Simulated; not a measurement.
GaSb: energy above lowest point against volume scale

All results are calculated. Free energy against uniform scaling of the volume at fixed shape and fractions; periodic cell, basis, potentials, k mesh and filling as listed.

The cell before it is scaled or strained (space group Immm, No. 71):
```
cell vectors (Å)
  -1.5559     2.6750     2.8933
   1.5559    -2.6750     2.8933
   1.5559     2.6750    -2.8933
atoms (fractions of the cell vectors)
Ga  0.00000  0.00000  0.00000
Sb  0.50000  0.50000  0.00000
```

Settings of every row: functional r2SCAN; dispersion none; potentials PAW; wave cutoff 550 eV; density cutoff 2200 eV; k mesh 8x8x8; k shift 0x0x0; occupations fermi dirac; smearing width 0.1 eV; spin none.

Limits: coarse k mesh, up to 40 meV an atom off; the cell comes from a prototype or a list of computed structures and needn't be the stable phase.

```
row  volume scale  V (Å³/atom)  energy above lowest point (meV/atom)
  1          0.88       21.194                                  40.4
  2          0.92       22.157                                     ?
  3          0.96       23.121                                     0
  4             1       24.084                                   4.7
  5          1.04       25.047                                  21.6
  6          1.08       26.011                                  47.9
  7          1.12       26.974                                  81.7
```

Question: what energy above lowest point should row 2 give?

Worked fit of energy above lowest point. Take u = (V_r/V)^(2/3) − 1 with V_r = 24.566 Å³ an atom, which is twice the finite (Eulerian) strain; such expansions in the strain, on which the Birch-Murnaghan equation of state is built, carry the rest volume and the bulk modulus. The shown rows have u = 0.10344, 0.04124, 0.0133, -0.01284, -0.03739, -0.06044. Least squares give energy above lowest point = 11.83 − 647.66 × u + 8602.3 × u² + 3180 × u³ meV/atom; a parabola predicts inner rows, each left out in turn, worse (root mean square 0.51 against 0.075 meV/atom). All shown rows lie on it to the printed digit. Its lowest point lies at u = 0.0369, or V = 23.27 Å³ an atom, and the curvature there gives the bulk modulus at fixed shape and fractions, B = (4/9)(1 + u)² E″(u)/V = 58.9 GPa. Letting shape and atoms relax would as a rule lower it, by much in layered, chain or molecular crystals. The withheld row has u = 0.07123, so the fit gives 11.83 − 647.66 × (0.07123) + 8602.3 × (0.07123)² + 3180 × (0.07123)³ = 10.5 meV/atom.

The calculation gave 10.5 meV/atom. The fit meets it to the printed digit.

Cost: 6 timed runs behind this (inputs of 2 atoms) needed 5.8 to 7.2 s of wall time each (median 6.3 s), on one thread of Intel Xeon at 2.3 GHz. The hosts were shared, and the program was a development build.
